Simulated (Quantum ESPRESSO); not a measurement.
**MoSe2: equation of state with PBE**

MoSe2:

```
Mo Se
1.0
     3.28800    0.00000    0.00000
    -1.64400    2.84749    0.00000
     0.00000    0.00000   12.90000
Mo Se
2 4
Direct
  0.66667 0.33333 0.75000
  0.33333 0.66667 0.25000
  0.66667 0.33333 0.37500
  0.33333 0.66667 0.87500
  0.66667 0.33333 0.12500
  0.33333 0.66667 0.62500
```

```json
{"Program": "Quantum ESPRESSO 7.5", "Task": "equation of state", "Functional": "PBE", "Potentials or basis": "SSSP 1.3 efficiency PBE", "Cutoff": "816 eV", "Density cutoff": "5987 eV", "k mesh": "9 × 9 × 2", "Occupations": "fermi-dirac, width 0.05 eV", "Spin": "no spin polarisation"}
```

| Property | Result |
| --- | --- |
| Equilibrium volume | 21.38 Å³/atom (rough: see the caveat) |
| Bulk modulus at fixed shape and positions | 116 GPa (rough) |

Energy against volume, from the lowest point:
| volume (Å³/atom) | energy (meV/atom) |
| --- | --- |
| 18.922 | 127.37 |
| 19.324 | 85.68 |
| 19.727 | 53.31 |
| 20.129 | 29.35 |
| 20.532 | 12.96 |
| 20.935 | 3.40 |
| 21.337 | 0.00 |

All runs of the series together: 3.9 min on 2 threads of AMD EPYC 9R45 96-Core Processor (Zen 5), on a shared host.

Caveat: the minimum lies near or beyond the end of the volumes run; the cell was scaled at fixed shape and fractional positions, which overstates the stiffness of a crystal with free parameters, most of all of layers and chains; this functional lacks dispersion, which binds the layers, so the pressure and a relaxed spacing across them are unreliable.
